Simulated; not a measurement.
Which YAML input does this script hand to the engine? (unnamed code through its Python package)

`gabi_deck.py`:
```python
'''Single point of GaBi through the engine session.'''

import json

import dft as az
import numpy as np


def main() -> None:
    settings = {
        'crystal': {
            'lattice': [
                [0.0, 3.182664, 3.182664],
                [3.182664, 0.0, 3.182664],
                [3.182664, 3.182664, 0.0],
            ],
            'atoms': [
                {'symbol': 'Ga', 'position': [0.25, 0.25, 0.25]},
                {'symbol': 'Bi', 'position': [0.0, 0.0, 0.0]},
            ],
            'symmetry': {'detect': False},
        },
        'kpoints': {'mp_grid': {'kspacing': 0.3}},
        'hamiltonian': {'xc': 'pbe'},
        'scf': {
            'occupations': {'method': 'gaussian', 'width': 0.05},
            'eigensolver': {'kind': 'davidson'},
        },
        'output': {'forces': True, 'stress': True, 'eigenvalues': True},
        'basis': {'precision': 'f64'},
    }

    planned = az.Session.from_dict(settings).plan(threads=1, pin='off')
    out = planned.execute()
    summary = out.report

    print(f'free energy      {summary["free_energy_ev"]:.5f} eV')
    print(f'per atom         {summary["free_energy_ev"] / len(out.lattice.sites):.5f} eV')
    print(f'SCF iterations   {summary["n_iterations"]}  (converged: {summary["converged"]})')

    # the stress is positive in compression
    stress = np.array(summary['stress_gpa'])
    print(f'pressure {np.trace(stress) / 3:.3f} GPa')
    print('stress tensor, GPa, positive in compression')
    print(np.round(stress, 3) + 0.0)

    keep = ['free_energy_ev', 'energy_sigma0_ev', 'fermi_energy_ev', 'n_iterations', 'converged', 'magnetization_mub', 'n_kpoints']
    with open('gabi.json', 'w') as handle:
        json.dump({key: summary[key] for key in keep}, handle, indent=1)

    print('energy terms (eV)')
    for term, value in summary['components'].items():
        if abs(value) > 1e-9:
            print(f'  {term:26s} {value:16.5f}')


if __name__ == '__main__':
    main()
```

Output of `python gabi_deck.py`:
```text
DeckWarning: basis.ecutwfc = 420 eV, auto-derived from the records' recommended cutoffs: set by Ga (normal level)
free energy      -16179.50843 eV
per atom         -8089.75422 eV
SCF iterations   6  (converged: True)
pressure 1.680 GPa
stress tensor, GPa, positive in compression
[[1.68 0.   0.  ]
 [0.   1.68 0.  ]
 [0.   0.   1.68]]
energy terms (eV)
  e_band                           -206.45123
  e_kinetic                         418.25799
  e_local                         -3913.92583
  e_nonlocal                        981.90717
  e_hartree                        1601.67786
  e_xc                             -219.36450
  e_vxc                            -200.96084
  e_paw                          -12651.04275
  e_vpaw                           -695.08926
  e_augmentation_tail                -0.00056
  e_ewald                         -2397.01666
  e_smearing                         -0.00115
```
(Warnings from the package without file and line.)

`input.yaml`:
```yaml
crystal:
  lattice:
    - [0.0, 3.182664, 3.182664]
    - [3.182664, 0.0, 3.182664]
    - [3.182664, 3.182664, 0.0]
  atoms:
    - { symbol: Ga, position: [0.25, 0.25, 0.25] }
    - { symbol: Bi, position: [0.0, 0.0, 0.0] }
  symmetry: { detect: false }
kpoints:
  mp_grid: { kspacing: 0.3 }
hamiltonian:
  xc: pbe
scf:
  occupations: { method: gaussian, width: 0.05 }
  eigensolver: { kind: davidson }
output:
  forces: true
  stress: true
  eigenvalues: true
basis:
  precision: f64
```

On the command line:
```console
$ dft run input.yaml --threads 1 --pin off --max-ram 3072MiB --backend cpu --events-out ev --progress --plain --runs-dir out
Engine: dft, aarch64-unknown-linux-gnu
Pseudopotentials: kind: paw
Pseudopotential: Ga, paw, valence charge 13, recommended cutoff 420 eV (normal), Ga.paw
Pseudopotential: Bi, paw, valence charge 15, recommended cutoff 420 eV (normal), Bi.paw
Functional definition: PBE
  parameter kappa = 0.804
  parameter beta = 0.06672455060314922
  exchange = pbe_x(kappa = kappa, mu = beta*pi^2/3)
  correlation = pbe_c(beta = beta)
Crystal: 2 atoms, lattice volume = 64.477 Å³
Basis set: ecut = 420 eV, 1243 PW (Γ), exchange–correlation on 64×64×64 points (8 copies of the dense FFT grid, shifted against one another)
Bands: 18, of which v1, the nominal top of the filled ones, is band 14 counted from 1 (13 counted from 0)
Symmetry: 1 space group operations
k-points: 112 of 216 (time reversal used)
Non-local potential: Ga, projectors of the file, l = 0: 2, l = 1: 2, l = 2: 3, l = 3: 1
Non-local potential: Bi, projectors of the file, l = 0: 2, l = 1: 2, l = 2: 2, l = 3: 2
PAW form: soft (Blöchl's): semilocal exchange-correlation on the pseudo side does not see the compensation charge
PAW one-centre angular grid: Ga, 590 points (default); XC on 64 Gauss nodes
PAW one-centre angular grid: Bi, 590 points (default); XC on 64 Gauss nodes
Initial density: superposition of atomic densities (neutral atoms: chi_scale 0, normalization atom), corrected by the library's trained network
Initial wavefunctions: pseudopotential atomic-orbital guess
Functional: x = pbe(κ = 0.804, μ = 0.2195149727645171), c = pbe(β = 0.06672455060314922)
SCF iter   1: F=—  HF=-16179.506879 eV  |F-HF|=—  |Δ(HF+E_count)|=         —  Δρ=9.98e-4  dr2=1.35e-3  ethr=1.77e-3  ⟨swp⟩=7.1  Hψ=8208  notcnv=0
preconditioner: auto → none  [insulator: Δε(μ)=0.186 eV  Ē_g=18.636 eV  σ=0.050 eV  W_gap=0.89  n_scr=14 (ndim 8)  ℏωp=24.5 eV  f_vac=0.110  D(μ)=0.92/eV (n_scr^D=0)  ε∞_Penn≈2.7]
SCF iter   2: F=—  HF=-16179.508209 eV  |F-HF|=—  |Δ(HF+E_count)|=   1.33e-3  Δρ=4.78e-4  dr2=2.04e-4  ethr=4.83e-6  ⟨swp⟩=4.3  Hψ=6570  notcnv=0  defer=10
iter 3 solved again at ethr=6.70e-8 eV; its pass at ethr=7.28e-7 eV (dr2=1.88e-5 eV) is discarded
SCF iter   3: F=—  HF=-16179.508410 eV  |F-HF|=—  |Δ(HF+E_count)|=   2.01e-4  Δρ=1.39e-4  dr2=1.86e-5  ethr=6.70e-8  ⟨swp⟩=3.2  Hψ=7667  notcnv=0
automatic band count: iteration 3 solves 17 bands in place of 18: the levels show a gap, and the empty bands left out lie too high to hold charge; the band table lists the bands solved (type scf.n_extra_bands for more)
SCF iter   4: F=—  HF=-16179.508432 eV  |F-HF|=—  |Δ(HF+E_count)|=   2.16e-5  Δρ=4.10e-5  dr2=7.57e-7  ethr=6.65e-8  ⟨swp⟩=3.4  Hψ=3988  notcnv=0
SCF iter   5: F=—  HF=-16179.508433 eV  |F-HF|=—  |Δ(HF+E_count)|=   1.89e-6  Δρ=1.57e-5  dr2=1.16e-7  ethr=2.70e-9  ⟨swp⟩=4.0  Hψ=5665  notcnv=0
SCF iter   6: F=-16179.508434 eV  HF=-16179.508434 eV  |F-HF|=2.86e-9  |Δ(HF+E_count)|=   1.57e-7  Δρ=5.11e-6  dr2=7.35e-9  ethr=4.14e-10  ⟨swp⟩=4.0  Hψ=5163  notcnv=0
SCF 1 converged in 6 iterations: F = -16179.508434 eV  dr2 = 7.35e-9
  Residual-converged pass: ⟨swp⟩=3.7  Hψ=4817  notcnv=0  max |occ|·‖R‖ = 6.6e-6 eV (tolerance 6.7e-6 eV)  dr2=7.54e-9  dr2_onsite=5.22e-9  max |Δocc| = 3.2e-8
  greatest PAW one-centre occupation: 0.994 electrons in one spin orbital (limit 2), on the Ga atom at site 0 (counted from 0), in its partial waves of l = 2
SCF converged after 6 iterations
Free energy (F): -16179.508434 eV
Harris-Foulkes:  -16179.508434 eV  (|F-HF|=2.86e-9)
Internal energy: -16179.507287 eV  (E = F + TS)
E sigma→0 (E₀):  -16179.507860 eV
Entropy (-TS):   -0.001147 eV (-0.573 meV/atom)
Fermi energy:    7.288071 eV
--- Per-component energies (eV) ---
  E_band       = -206.451228
  E_kinetic    = 418.257994
  E_local      = -3913.925829  (includes V_loc(G=0)·N_el)
  E_nonlocal   = 981.907168
  E_hartree    = 1601.677859
  E_xc         = -219.364505
  E_vxc        = -200.960845  (∫ρ·V_xc dr)
  E_paw        = -12651.042748  (= ΣΔE_a)
  E_vpaw       = -695.089261  (= ΣTr[D̂ρ^β])
  E_aug_tail   = -0.000561  (compensation charges beyond the density's cutoff)
  E_ewald      = -2397.016664
  E_smearing   = -0.001147  (= −TS)
  E_closure    = 0.000000  (closes the sum)
  Σ components = -16179.508434   (vs F -16179.508434, Δ=0.00e0)
--- Forces (eV/Å), atoms counted from 1 ---
  atom   1  Ga     0.00000033    -0.00000018     0.00000011
  atom   2  Bi     0.00000003     0.00000008    -0.00000009
  max |Σ_I F_I| component: 3.62e-7 eV/Å
--- Stress (GPa, compression-positive) ---
        1.680113       0.000000      -0.000000
        0.000000       1.680113       0.000000
       -0.000000       0.000000       1.680113
  P = ⅓ Tr σ = 1.6801 GPa (16.801 kbar)
--- Band table (eV; the first three rows and the last of 112) ---
  k-point 0: bands = ["-15.0691", "-15.0691", "-15.0691", "-15.0346", "-15.0346", "-7.5074", "-7.5074", "-7.5074", "-7.4709", "-7.4709", "-4.6279", "5.7377", "7.6269", "7.6269", "7.6269", "10.2950", "10.2950"]
  k-point 1: bands = ["-15.0690", "-15.0674", "-15.0674", "-15.0342", "-15.0342", "-7.5175", "-7.5050", "-7.5050", "-7.4714", "-7.4714", "-4.4028", "4.1726", "7.2439", "7.2439", "7.8378", "10.7990", "10.7990"]
  k-point 2: bands = ["-15.0687", "-15.0644", "-15.0644", "-15.0328", "-15.0328", "-7.5367", "-7.5004", "-7.5004", "-7.4723", "-7.4723", "-3.8473", "2.1884", "6.7188", "6.7188", "7.4298", "11.2756", "11.2756"]
  k-point 111: bands = ["-15.0686", "-15.0631", "-15.0631", "-15.0319", "-15.0319", "-7.5457", "-7.4983", "-7.4983", "-7.4725", "-7.4725", "-3.4775", "1.2993", "6.5151", "6.5151", "7.2377", "11.3045", "11.3045"]
```

The settings weren't tested for convergence. The energy terms are those on the plane-wave grid, with the one-centre PAW part apart; e_band, e_vxc and e_vpaw aren't summands of the total. The structure comes from a database of computed cells and needn't be a stable or known phase. Gaps and levels are Kohn-Sham values on a finite set of k-points, without spin-orbit coupling. Timing: 18 s on 1 thread of Arm Neoverse V1, on a shared host, peak memory 0.44 GiB.

(Lines on the test bed's own set-up are left out of the output.)
